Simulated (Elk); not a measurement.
# Si (P6/mmm) in Elk: a series of runs

Runs on Si. Level: LDA. Tasks: equation of state.

All numbers are computed with Elk 11.2.3 (patched build); they aren't measurements. Logs are shortened: lines on timing, memory, paths and dates and some standing lists are left out, and cuts for length are marked.

## (1) The crystal as given

Symmetry: P6/mmm, No. 191, hexagonal system. Conventional cell: a = 2.621 Å, b = 2.621 Å, c = 2.466 Å, α = 90.00°, β = 90.00°, γ = 120.00°. Si (site symmetry 6/mmm) has 8 Si at 2.47 to 2.62 Å as nearest neighbours.

This isn't the form of Si at room conditions, which is diamond.

## (2) Equation of state, LDA, 13.79 Å³/atom (volume scaled by 0.94)

Contents of elk.in:

```
tasks
  0

xctype
  3

rgkmax
  10.0

gmaxvr
  20.0

lmaxapw
  10

lmaxo
  10

nrmtscf
  1.5

nxlo
  2

lorbcnd
  .true.

nempty
  8

epspot
  1e-06

epsengy
  1e-05

maxscl
  120

stype
  3

swidth
  0.001837466

tforce
  .true.

sppath
  './'

avec
  4.85101641928 0.00000000000 0.00000000000
  -2.42550820964 4.20110345324 0.00000000000
  0.00000000000 0.00000000000 4.56559059956

atoms
  1
  'Si.in'
  1
  0.0000000000 0.0000000000 0.0000000000   0.000 0.000 0.000

ngridk
  12 12 11
```

Contents of Si.in:

```
 'Si'                                       : spsymb
 'silicon'                                  : spname
  -14.0000                                  : spzn
   51196.73458                              : spmass
  0.534522E-06    2.1800    46.0261    400    : rminsp, rmt, rmaxsp, nrmt
   7                                        : nstsp
   1   0   1   2.00000  T                   : nsp, lsp, ksp, occsp, spcore
   2   0   1   2.00000  T
   2   1   1   2.00000  T
   2   1   2   4.00000  T
   3   0   1   2.00000  F
   3   1   1   1.00000  F
   3   1   2   1.00000  F
   1                                        : apword
    0.1500   0  F                           : apwe0, apwdm, apwve
   0                                        : nlx
  3    : nlorb
   0   2                                    : lorbl, lorbord
    0.1500   0  F                           : lorbe0, lorbdm, lorbve
    0.1500   1  F
   1   2                                    : lorbl, lorbord
    0.1500   0  F                           : lorbe0, lorbdm, lorbve
    0.1500   1  F
   2   2
    0.3000   0  F
    0.3000   1  F
```

Potentials or basis: APW+lo converged.

On the command line:

```
> OMP_NUM_THREADS=2 elk
```

INFO.OUT:

```text
┌─────────────────────────┐
│ Elk code version 11.2.3 │
└─────────────────────────┘

All units are atomic (Hartree, Bohr, etc.)

┌─────────────────────────────────────────────────┐
│ Ground-state run starting from atomic densities │
└─────────────────────────────────────────────────┘

Lattice vectors :
   4.851016419       0.000000000       0.000000000
  -2.425508210       4.201103453       0.000000000
   0.000000000       0.000000000       4.565590600

Reciprocal lattice vectors :
   1.295230682      0.7478017832      -0.000000000
   0.000000000       1.495603566       0.000000000
   0.000000000      -0.000000000       1.376204276

Unit cell volume      :    93.04500985
Brillouin zone volume :    2.665916354

Muffin-tin inner radius fraction :   0.1000000000E-01

Nuclei treated as point charges

Species : 1 (Si)
 parameters loaded from : Si.in
 name : silicon
 nuclear charge    :   -14.00000000
 electronic charge :    14.00000000
 atomic mass :    51196.73458
 muffin-tin radius :    2.180000000
 number of radial points in muffin-tin :    597
 inner part over the whole radius :   0.9906234892E-02
 number on inner part of muffin-tin    :    421
 approximate nuclear radius :   0.5963282101E-04
 number of mesh points to nuclear radius :    196
 atomic positions (lattice), magnetic fields (Cartesian) :
  1 :   0.00000000  0.00000000  0.00000000    0.00000000  0.00000000  0.00000000

Total number of atoms per unit cell :    1
Total muffin-tin volume :    43.39683832
 ratio of muffin-tin to unit cell volume :   0.4664069399

Spin treatment :
 spin-unpolarised

Number of Bravais lattice symmetries :   24
Number of crystal symmetries         :   24
Crystal has inversion symmetry
Real symmetric eigensolver will be used

k-point grid :     12    12    11
k-point offset :    0.000000000       0.000000000       0.000000000
k-point set is reduced with full crystal symmetry group
Total number of k-points :      114

Muffin-tin radius times maximum |G+k| :    10.00000000
 using average radius
Maximum |G+k| for APW functions       :    4.587155963
Maximum (1/2)|G+k|²                   :    10.52099992
Maximum |G| for potential and density :    20.00000000
Constant for pseudocharge density :   11
 order of it for each species :   18
 order of it for pair densities of each species (exact exchange by exxq0 0: 22) :   18
Radial integration step length :    1

G-vector grid sizes :     32    32    30
Number of G-vectors :    12629

Maximum angular momentum used for
 APW functions            :   10
 outer part of muffin-tin :   10
 inner part of muffin-tin :    2

Total nuclear charge    :   -14.00000000
Total core charge       :    10.00000000
Total valence charge    :    4.000000000
Total excess charge     :    0.000000000
Total electronic charge :    14.00000000

Effective Wigner radius, rₛ :    1.166340833

Number of empty states         :      8
Total number of valence states :     11
Total number of core states    :     10

Conduction state local-orbitals added automatically
Third-order local-orbitals added for an l without core states : F
Total number of local-orbitals :    146

Exchange-correlation functional :      3     0     0
 Perdew-Wang/Ceperley-Alder, Phys. Rev. B 45, 13244 (1992)
 gradient requirement :    0
 local density approximation (LDA)

Smearing type :    3
 Fermi-Dirac
Smearing width :   0.1837466000E-02
Effective electronic temperature (K) :    580.2258717

Mixing type :    3
 Broyden mixing, J. Phys. A: Math. Gen. 17, L317 (1984)

Kohn-Sham potential initialised from atomic data

┌──────────────────────────────┐
│ Self-consistent loop started │
└──────────────────────────────┘

┌─────────────────┐
│ Loop number : 1 │
└─────────────────┘

Energies :
 Fermi                       :     0.26534159788172
 sum of occupied eigenvalues :     -156.92207150553
 electron kinetic            :      289.33593856890
 core electron kinetic       :      283.81825265576
 Coulomb                     :     -558.65393359861
 Coulomb potential           :     -419.06330755132
 nuclear-nuclear             :     -61.864564835174
 electron-nuclear            :     -575.94548754085
 Madelung                    :     -349.12227982295
 xc potential                :     -27.194702523104
 exchange                    :     -18.808073011269
 correlation                 :     -1.0771857364909
 electron entropic           :    -0.11787248865032E-03
 total energy                :     -289.20337164996

Density of states at Fermi energy :    11.33938032
 (states/Hartree/unit cell)

Estimated indirect band gap :   0.8726960023E-03
 from k-point 16 to k-point 113
Estimated direct band gap   :   0.5461003465E-01
 at k-point 113

Charges :
 core                        :    10.00000000
 valence                     :    4.000000000
 interstitial                :    1.722235214
 muffin-tins (core leakage)
  species : 1 (Si)
   atom 1                    :    12.27776479     (  0.1605889841E-02)
 total in muffin-tins        :    12.27776479
 total calculated charge     :    13.99839498
 total charge                :    14.00000000
 error                       :   0.1605015221E-02

┌─────────────────┐
│ Loop number : 2 │
└─────────────────┘

Energies :
 Fermi                       :     0.26619999321841
 sum of occupied eigenvalues :     -156.91243106950
 electron kinetic            :      289.07325694076
 core electron kinetic       :      283.61692260884
 Coulomb                     :     -558.65558627157
 Coulomb potential           :     -419.06411075283
 nuclear-nuclear             :     -61.864564835174
 electron-nuclear            :     -575.94823762751
 Madelung                    :     -349.12353089516
 xc potential                :     -26.921577257419
 exchange                    :     -18.808189407213
 correlation                 :     -1.0771886010803
 electron entropic           :    -0.11782889008024E-03
 total energy                :     -289.46782516800

Density of states at Fermi energy :    11.33282982
 (states/Hartree/unit cell)

Estimated indirect band gap :   0.8582968083E-03
 from k-point 16 to k-point 113
Estimated direct band gap   :   0.5458133286E-01
 at k-point 113

Charges :
 core                        :    10.00000000
 valence                     :    4.000000000
 interstitial                :    1.722174503
 muffin-tins (core leakage)
  species : 1 (Si)
   atom 1                    :    12.27782550     (  0.1605180969E-02)
 total in muffin-tins        :    12.27782550
 total calculated charge     :    13.99839569
 total charge                :    14.00000000
 error                       :   0.1604306570E-02

RMS change in Kohn-Sham potential (target) :   0.3967787684E-01 (  0.1000000000E-05)
Absolute change in total energy (target)   :   0.2644535180     (  0.1000000000E-04)

[... 11 loops left out; their totals and residuals stand in TOTENERGY.OUT and RMSDVS.OUT ...]

┌──────────────────┐
│ Loop number : 14 │
└──────────────────┘

Energies :
 Fermi                       :     0.36151126602927
 sum of occupied eigenvalues :     -155.77820729899
 electron kinetic            :      289.62667690781
 core electron kinetic       :      283.92204508045
 Coulomb                     :     -558.76492237258
 Coulomb potential           :     -419.12279453817
 nuclear-nuclear             :     -61.864564835174
 electron-nuclear            :     -576.13693121409
 Madelung                    :     -349.20352510349
 xc potential                :     -26.282089668636
 exchange                    :     -18.816382122761
 correlation                 :     -1.0774012020709
 electron entropic           :    -0.11369430762406E-03
 total energy                :     -289.03214248391

Density of states at Fermi energy :    10.68889525
 (states/Hartree/unit cell)

Estimated indirect band gap :   0.1281155081E-02
 from k-point 101 to k-point 113
Estimated direct band gap   :   0.5225428000E-01
 at k-point 113

Charges :
 core                        :    10.00000000
 valence                     :    4.000000000
 interstitial                :    1.717445767
 muffin-tins (core leakage)
  species : 1 (Si)
   atom 1                    :    12.28255423     (  0.1540854806E-02)
 total in muffin-tins        :    12.28255423
 total calculated charge     :    13.99845999
 total charge                :    14.00000000
 error                       :   0.1540005413E-02

RMS change in Kohn-Sham potential (target) :   0.1324548030E-08 (  0.1000000000E-05)
Absolute change in total energy (target)   :   0.4177737480E-05 (  0.1000000000E-04)

Convergence targets achieved

┌──────────────────┐
│ Loop number : 15 │
└──────────────────┘

Energies :
 Fermi                       :     0.36151126765435
 sum of occupied eigenvalues :     -155.77820730227
 electron kinetic            :      289.62667690428
 core electron kinetic       :      283.92204507713
 Coulomb                     :     -558.76492237191
 Coulomb potential           :     -419.12279454433
 nuclear-nuclear             :     -61.864564835174
 electron-nuclear            :     -576.13693121338
 Madelung                    :     -349.20352509975
 xc potential                :     -26.282089662212
 exchange                    :     -18.816382122957
 correlation                 :     -1.0774012020737
 electron entropic           :    -0.11369431209320E-03
 total energy                :     -289.03214248698

Density of states at Fermi energy :    10.68889593
 (states/Hartree/unit cell)

Estimated indirect band gap :   0.1281155102E-02
 from k-point 101 to k-point 113
Estimated direct band gap   :   0.5225428240E-01
 at k-point 113

Charges :
 core                        :    10.00000000
 valence                     :    4.000000000
 interstitial                :    1.717445768
 muffin-tins (core leakage)
  species : 1 (Si)
   atom 1                    :    12.28255423     (  0.1540854798E-02)
 total in muffin-tins        :    12.28255423
 total calculated charge     :    13.99845999
 total charge                :    14.00000000
 error                       :   0.1540005405E-02

┌──────────────────────────────┐
│ Self-consistent loop stopped │
└──────────────────────────────┘

Warning : core states of species 1 leak from the muffin-tin :   0.1540854798E-02

Wrote STATE.OUT

Forces :
 species :    1 (Si)
  atom :    1
   Hellmann-Feynman          :    -0.00000000    0.00000000    0.00000000
   IBS                       :     0.00000000   -0.00000000    0.00000000
   total force               :     0.00000000    0.00000000    0.00000000
   total magnitude           :     0.00000000
```

It took 24 s on 2 threads of Arm Neoverse V1, shared host; peak memory 0.11 GiB.

What came out:

| Property | Result |
| --- | --- |
| Free energy | -7864.9653 eV |
| Band gap on the k mesh | none (metal or under the smearing width) |
| Density of states at the Fermi level | 0.39 states/eV per cell |

Caveat: some core charge leaks from the spheres.

## (3) Equation of state, LDA, 14.08 Å³/atom (volume scaled by 0.96)

Edit elk.in of step 2 so:

```diff
@@ -52,5 +52,5 @@
 avec
-  4.85101641928 0.00000000000 0.00000000000
-  -2.42550820964 4.20110345324 0.00000000000
-  0.00000000000 0.00000000000 4.56559059956
+  4.88517963234 0.00000000000 0.00000000000
+  -2.44258981617 4.23068966364 0.00000000000
+  0.00000000000 0.00000000000 4.59774370546
```

Si.in is that of step 2.

Potentials or basis: APW+lo converged.

On the command line:

```
> OMP_NUM_THREADS=2 elk
```

Run time: 26 s. Hardware: 2 threads of Arm Neoverse V1, shared host; peak memory 0.11 GiB.

It converged, with:

* Free energy: -7864.9755 eV
* Band gap on the k mesh: none (metal or under the smearing width)
* Density of states at the Fermi level: 0.38 states/eV per cell

Caveat: some core charge leaks from the spheres.

## (4) Equation of state, LDA, 14.37 Å³/atom (volume scaled by 0.98)

Edit elk.in of step 3 so:

```diff
@@ -52,5 +52,5 @@
 avec
-  4.88517963234 0.00000000000 0.00000000000
-  -2.44258981617 4.23068966364 0.00000000000
-  0.00000000000 0.00000000000 4.59774370546
+  4.91887159097 0.00000000000 0.00000000000
+  -2.45943579558 4.25986775574 0.00000000000
+  0.00000000000 0.00000000000 4.62945328469
```

Si.in is that of step 3.

On the command line:

```
> OMP_NUM_THREADS=2 elk
```

Wall time 25 s (2 threads of Arm Neoverse V1, shared host); peak memory 0.11 GiB.

It converged, with:

```
Free energy                          : -7864.9805 eV
Band gap on the k mesh               : none (metal or under the smearing width)
Density of states at the Fermi level : 0.38 states/eV per cell
```

Caveat: some core charge leaks from the spheres.

## (5) Equation of state, LDA, 14.67 Å³/atom

Edit elk.in of step 4 so:

```diff
@@ -52,5 +52,5 @@
 avec
-  4.91887159097 0.00000000000 0.00000000000
-  -2.45943579558 4.25986775574 0.00000000000
-  0.00000000000 0.00000000000 4.62945328469
+  4.95210821802 0.00000000000 0.00000000000
+  -2.47605410910 4.28865151908 0.00000000000
+  0.00000000000 0.00000000000 4.66073432337
```

Si.in is that of step 4.

On the command line:

```
> OMP_NUM_THREADS=2 elk
```

It took 26 s on 2 threads of Arm Neoverse V1, shared host; peak memory 0.11 GiB.

The run converged. Its results:

* Free energy: -7864.9808 eV
* Band gap on the k mesh: none (metal or under the smearing width)
* Density of states at the Fermi level: 0.39 states/eV per cell

Caveat: some core charge leaks from the spheres.

## (6) Equation of state, LDA, 14.96 Å³/atom (volume scaled by 1.02)

Edit elk.in of step 5 so:

```diff
@@ -52,5 +52,5 @@
 avec
-  4.95210821802 0.00000000000 0.00000000000
-  -2.47605410910 4.28865151908 0.00000000000
-  0.00000000000 0.00000000000 4.66073432337
+  4.98490459254 0.00000000000 0.00000000000
+  -2.49245229637 4.31705401240 0.00000000000
+  0.00000000000 0.00000000000 4.69160101313
```

Si.in is that of step 5.

Potentials or basis: APW+lo converged.

On the command line:

```
> OMP_NUM_THREADS=2 elk
```

It took 26 s on 2 threads of Arm Neoverse V1, shared host; peak memory 0.11 GiB.

It converged, with:

```
Free energy                          : -7864.9771 eV
Band gap on the k mesh               : none (metal or under the smearing width)
Density of states at the Fermi level : 0.40 states/eV per cell
```

Caveat: some core charge leaks from the spheres.

## (7) Equation of state, LDA, 15.25 Å³/atom (volume scaled by 1.04)

Edit elk.in of step 6 so:

```diff
@@ -52,5 +52,5 @@
 avec
-  4.98490459254 0.00000000000 0.00000000000
-  -2.49245229637 4.31705401240 0.00000000000
-  0.00000000000 0.00000000000 4.69160101313
+  5.01727500976 0.00000000000 0.00000000000
+  -2.50863750507 4.34508761626 0.00000000000
+  0.00000000000 0.00000000000 4.72206680846
```

Si.in is that of step 6.

On the command line:

```
> OMP_NUM_THREADS=2 elk
```

Wall time 26 s (2 threads of Arm Neoverse V1, shared host); peak memory 0.11 GiB.

The run converged. Its results:

| Property | Result |
| --- | --- |
| Free energy | -7864.9696 eV |
| Band gap on the k mesh | none (metal or under the smearing width) |
| Density of states at the Fermi level | 0.40 states/eV per cell |

Caveat: some core charge leaks from the spheres.

## (8) Equation of state, LDA, 15.55 Å³/atom (volume scaled by 1.06)

Edit elk.in of step 7 so:

```diff
@@ -52,5 +52,5 @@
 avec
-  5.01727500976 0.00000000000 0.00000000000
-  -2.50863750507 4.34508761626 0.00000000000
-  0.00000000000 0.00000000000 4.72206680846
+  5.04923303715 0.00000000000 0.00000000000
+  -2.52461651858 4.37276407983 0.00000000000
+  0.00000000000 0.00000000000 4.75214447805
```

Si.in is that of step 7.

On the command line:

```
> OMP_NUM_THREADS=2 elk
```

It took 27 s on 2 threads of Arm Neoverse V1, shared host; peak memory 0.11 GiB.

The run converged. Its results:

```
Free energy                          : -7864.9588 eV
Band gap on the k mesh               : none (metal or under the smearing width)
Density of states at the Fermi level : 0.41 states/eV per cell
```

Caveat: some core charge leaks from the spheres.

## (9) Equation of state, LDA

Potentials or basis: APW+lo converged.

No new run: the results of the series are fitted here.

Results:

* Equilibrium volume: 14.54 Å³/atom
* Bulk modulus at fixed shape and positions: 117 GPa
* Pressure derivative of the bulk modulus: 4.6

Energy against volume, from the lowest point:
| volume (Å³/atom) | energy (meV/atom) |
| --- | --- |
| 13.788 | 15.58 |
| 14.081 | 5.38 |
| 14.375 | 0.37 |
| 14.668 | 0.00 |
| 14.961 | 3.78 |
| 15.255 | 11.26 |
| 15.548 | 22.03 |

Caveat: the cell was scaled at fixed shape and fractional positions, which overstates the stiffness of a crystal with free parameters, most of all of layers and chains.
